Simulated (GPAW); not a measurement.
Crystal: Si2W.

```xyz
3
Lattice="-1.6069 1.6069 3.9150 1.6069 -1.6069 3.9150 1.6069 1.6069 -3.9150" Properties=species:S:1:pos:R:3 pbc="T T T"
W     0.0000    0.0000    0.0000
Si    0.0000    0.0000    5.2092
Si    0.0000    0.0000    2.6207
```

```yaml
Program: GPAW 26.7.0
Task: relaxation of cell and atoms
Functional: PBEsol
Dispersion: D3
Potentials_or_basis: PAW data sets generated in the run's folder for this functional
Cutoff: 600 eV
Basis: pw
k_mesh: 7 × 7 × 7
Occupations: fermi-dirac, width 0.05 eV
Spin: no spin polarisation
```

At the start: pressure -5.2 GPa; volume 13.48 Å³/atom.

Problem. How do energy, volume and symmetry change on relaxing?

Solution. Over 4 steps the energy falls by 5.0 meV/atom and the volume is 13.18 Å³/atom (-2.2 %); space group I4/mmm (No. 139, to 0.05 Å).

The path:
```tsv
step	energy change (eV)	largest force (eV/Å)	pressure (GPa)	volume (Å³)
1	0.0000	0.0034	-5.25	40.44
2	-0.0072	0.0136	-3.80	40.18
3	-0.0149	0.0400	0.12	39.53
4	-0.0150	0.0267	0.03	39.54
```

Final structure:
```xyz
3
Lattice="-1.5943 1.5943 3.8892 1.5943 -1.5943 3.8892 1.5943 1.5943 -3.8892" Properties=species:S:1:pos:R:3 pbc="T T T"
W     0.0000    0.0000    0.0000
Si    0.0000    0.0000    5.1761
Si    0.0000    0.0000    2.6022
```

Caveat: the k mesh is coarse (spacing up to 0.39 Å⁻¹), so the values aren't converged; the real-space grid changes only in steps as the cell moves; pairwise dispersion overbinds metals, which lowers pressure and volume.

The PBEsol+D3 cell relaxation behind this (3 atoms in its input) took 3.9 min on one thread of Intel Xeon at 2.7 GHz. The host was shared with other jobs, which can slow a run.
